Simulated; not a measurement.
**In: stiffness from a series of strains**

```yaml
crystal:
  lattice:
    - [1.66964, 0.96397, 8.20746]
    - [-1.66964, 0.96397, 8.20746]
    - [0.00000, -1.92793, 8.20746]
  atoms:
    - { symbol: In, position: [0.00000, 0.00000, 0.00000] }
    - { symbol: In, position: [0.77801, 0.77801, 0.77801] }
    - { symbol: In, position: [0.22199, 0.22199, 0.22199] }
```

Atoms are numbered in the order listed.

Structure from Materials Project entry mp-1184502 (possibly hypothetical), not relaxed further.

Spin–orbit coupling is left out, though it moves levels of the heavy atoms by tenths of an eV or more.

These are results of DFT, PBE, all-electron LAPW, scalar-relativistic, not measurements.

Settings: a Γ-centred 14×14×14 k mesh, Fermi–Dirac smearing of 0.05 eV, basis error target 0.5 meV/atom, no spin polarisation.

The strain is applied along the Cartesian axes of the cell as listed (the other components stay zero). Fractional coordinates are held (clamped ions).

σ is the change of stress from the unstrained cell, whose pressure is 1.71 GPa (positive in compression); in σ tension is positive, so slopes are stress–strain coefficients at that pressure. In a metal the k mesh adds noise.

Only quantities that a quadratic follows smoothly over the whole series are listed; rougher ones are left out.

```csv
εxx = εyy,σzz (GPa),σxx (GPa)
-0.0300,-2.82,-3.16
-0.0100,-0.93,-0.89
0.0000,0.00,0.00
0.0100,0.78,0.83
0.0200,1.38,1.60
0.0300,1.95,2.27
```

Task: Fit the series and read off the stiffness at zero strain.

Result: Least-squares fits y = p0 + p1 x + p2 x² to the rows give σzz (GPa): p1 = 80, p2 = -460; σxx (GPa): p1 = 90, p2 = -510. So C13 + C23 = 80 GPa and C11 + C12 = 90 GPa, for these axes.

Task: One run, at εxx = εyy = -0.0200, is withheld. Predict its row.

Result: The fits give -1.81, -1.99; the run gave -1.86, -1.95.

Run times: 7 timed runs behind this (inputs of 3 atoms) needed 1.7 to 2.7 min of wall time each (median 2 min), on one thread of various AMD EPYC and Intel Xeon processors. Launch command: `dft run input.yaml --threads 1 --pin off --max-ram 6144MiB --backend cpu --events-out ev --progress --plain --runs-dir out`. The hosts were shared with other jobs. The program was a development build.
